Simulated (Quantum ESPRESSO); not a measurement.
ZnPt under changes of volume

One of the cells (14.395 Å³/atom); the others are scaled copies at fixed shape and fractional positions:

```
Pt Zn
1.0
     2.86400    0.00000    0.00000
     0.00000    2.86400    0.00000
     0.00000    0.00000    3.51000
Pt Zn
1 1
Direct
  0.00000 0.00000 0.00000
  0.50000 0.50000 0.50000
```

```yaml
Program: Quantum ESPRESSO 7.5
Functional: LDA
Potentials_or_basis: GBRV 1.5 LDA
Cutoff: 762 eV
Density_cutoff: 6095 eV
k_mesh: 9 × 9 × 8
Occupations: fermi-dirac, width 0.05 eV
Spin: no spin polarisation
```

| volume (Å³/atom) | energy over the lowest point (meV/atom) | pressure (GPa) |
| --- | --- | --- |
| 13.532 | 0.00 | 0.9 |
| 13.820 | 2.08 | -3.7 |
| 14.107 | ? | ? |
| 14.395 | 28.38 | -11.2 |
| 14.683 | 50.82 | -14.2 |
| 14.971 | 78.40 | -16.9 |
| 15.259 | 110.49 | -19.2 |

Question: What does the run at 14.107 Å³/atom give?

Answer: Energy over the lowest point 11.85 meV/atom; pressure -7.7 GPa.

Worked out: A Birch-Murnaghan fit of order 3 (a polynomial in V^(-2/3)) to the other rows has its minimum at 13.60 Å³/atom with B0 = V·E''(V) = 224 GPa and B' = 5.3 at fixed shape and positions, which overstates the stiffness. It gives 11.84 meV/atom at 14.107 Å³/atom, against the run's 11.85, and -dE/dV = -7.4 GPa, against -7.7.

Energies are extrapolated to zero smearing.

Run times: 7 timed runs behind this (LDA single point; inputs of 2 atoms) took 32 to 48 s of wall time each (median 33 s), on 2 MPI ranks of Arm Neoverse N1. Launch command: `OMP_NUM_THREADS=1 mpirun -n 2 pw.x -nk 2 -in pw.in > pw.out`. The hosts were shared with other jobs, which can slow a run.
